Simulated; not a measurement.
Phonons of BeCl₂

Method: PBEsol, scalar-relativistic; no spin polarisation; PAW, 420 eV, Gaussian smearing of 0.05 eV. The datasets are the program's generated set soft_2.

```
Be Cl
1.0
    -2.82041    5.22697    2.59886
     2.82041   -5.22697    2.59886
     2.82041    5.22697   -2.59886
Be Cl
2 4
Cartesian
  0.0000 0.0000 1.2994
  0.0000 0.0000 3.8983
  1.0949 1.0965 0.0000
  1.7255 4.1304 2.5989
  1.0949 -1.0965 2.5989
  1.7255 6.3235 0.0000
```

The chain of runs began from a cell as deposited in COD, expanded in volume. The relaxation kept the space group but changed the cell's proportions, one axis by 5 % at equal volume, so the results may not describe the measured structure.

Force constants come from finite displacements in a 2×2×2 supercell (the unit cell's 6×6×6 k-mesh, folded to it); the long-range dipole term is included. Points in reciprocal vectors of this cell: Γ = (0.000, 0.000, 0.000), X = (0.500, -0.500, 0.500), F0 = (0.323, -0.323, 0.677), Σ0 = (-0.323, 0.323, 0.323), Λ0 = (0.312, 0.312, -0.312), G0 = (0.688, -0.312, 0.312), R = (0.000, 0.500, 0.000), W = (0.250, 0.250, 0.250), S = (0.500, 0.000, 0.000), T = (0.000, 0.000, 0.500).

Frequencies at the named points (cm⁻¹, imaginary ones negative):
```tsv
point	ω (cm⁻¹)
Γ	0 0 0 30 127 156 157 166 168 275 276 329 436 436 499 599 645 695
X	17 17 23 28 127 155 157 165 166 275 276 329 435 436 499 611 644 700
F0	10 14 22 27 125 156 157 166 167 275 276 328 436 436 499 622 626 701
Σ0	10 14 22 27 125 156 157 166 167 275 276 328 436 436 499 622 626 701
Λ0	26 29 78 102 106 109 133 200 201 204 312 322 448 450 598 603 607 677
G0	26 29 78 102 106 109 133 200 201 204 312 322 448 450 598 603 607 677
R	33 33 92 92 99 99 170 170 203 203 318 318 451 451 607 607 634 634
W	32 32 92 92 99 99 170 170 203 203 318 318 451 451 607 607 633 633
S	26 26 95 95 99 99 170 170 203 203 318 318 452 452 594 594 652 652
T	13 17 17 25 125 156 157 166 167 275 276 328 436 436 499 606 638 700
```

Task: Is the structure dynamically stable along this path, and where does the spectrum end?

Result: Marginal: the lowest branch dips to 11i cm⁻¹ between Γ and Λ0, which may be noise of the interpolation or a soft shear mode; this supercell can't settle it, and such modes are left out of the sums below. The highest frequency is 701 cm⁻¹, between X and F0. Points that don't fit the supercell are interpolated. At Γ the polar modes depend on the direction of approach; the table gives the limit along the path's first leg.

Task: What does the harmonic approximation give for the vibrational free energy, entropy and heat capacity?

Result: Zero-point energy 53.2 meV/atom.
| T (K) | F_vib (meV/atom) | S (J/K per mole of atoms) | C_V (J/K per mole of atoms) |
| --- | --- | --- | --- |
| 100 | 46.4 | 12.9 | 11.5 |
| 200 | 27.6 | 22.9 | 17.3 |
| 300 | -0.2 | 30.5 | 20.4 |
| 400 | -35.1 | 36.6 | 22.0 |
| 500 | -75.7 | 41.6 | 22.9 |
| 600 | -121.2 | 45.9 | 23.5 |
| 700 | -170.6 | 49.5 | 23.8 |
| 800 | -223.7 | 52.7 | 24.1 |
| 900 | -279.8 | 55.6 | 24.3 |
| 1000 | -338.8 | 58.1 | 24.4 |

The highest mode, 701 cm⁻¹, is worth 1010 K. At 300 K the heat capacity has reached 82 % of the classical limit 3R = 24.9 J/K per mole of atoms, since the stiffer modes are still partly frozen out.

Run time: 14 min on 4 threads of Arm Neoverse N1, with other jobs on the host, peak memory 5.1 GiB.

The structure is built of weakly bound chains, and this functional has no dispersion term, so their spacing and all that hangs on it (volume, the soft elastic constants, low modes, dielectric constants) are poorly given.
